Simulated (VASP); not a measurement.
Crystal: TiO.

```
CELL_PARAMETERS angstrom
3.03100 0.00000 0.00000
-1.51550 2.62492 0.00000
0.00000 0.00000 3.23770
ATOMIC_POSITIONS crystal
Ti 0.66667 0.33333 0.00000
O 0.00000 0.00000 0.50000
```

Base run:

| Quantity | Value |
| --- | --- |
| Program | VASP 6.6.1 |
| Functional | BLYP |
| Potentials or basis | VASP PAW PBE potentials, release 64 (Ti_sv, O) |
| Cutoff | 520 eV |
| k mesh | 10 × 10 × 8 |
| Occupations | fermi-dirac, width 0.05 eV |
| Spin | no spin polarisation |

Its results: pressure -30.5 GPa.

Q: The run is repeated on the same cell with these changes: functional from BLYP to PW91. What comes out?

A: Pressure -35.1 GPa.

PW91 binds more tightly than BLYP, so the same cell stands under less pressure.

Caveats: the pressure on the cell as given is tens of GPa; the PAW data sets were made with another functional, which shifts forces and pressure a little.

Wall-clock times with 2 atoms in the input: PW91 band structure, 42 s; BLYP band structure, 72 s. They ran on one MPI rank of Intel Xeon Platinum 8559C (Emerald Rapids). Each time covers all that its run computed. The hosts were shared with other jobs.
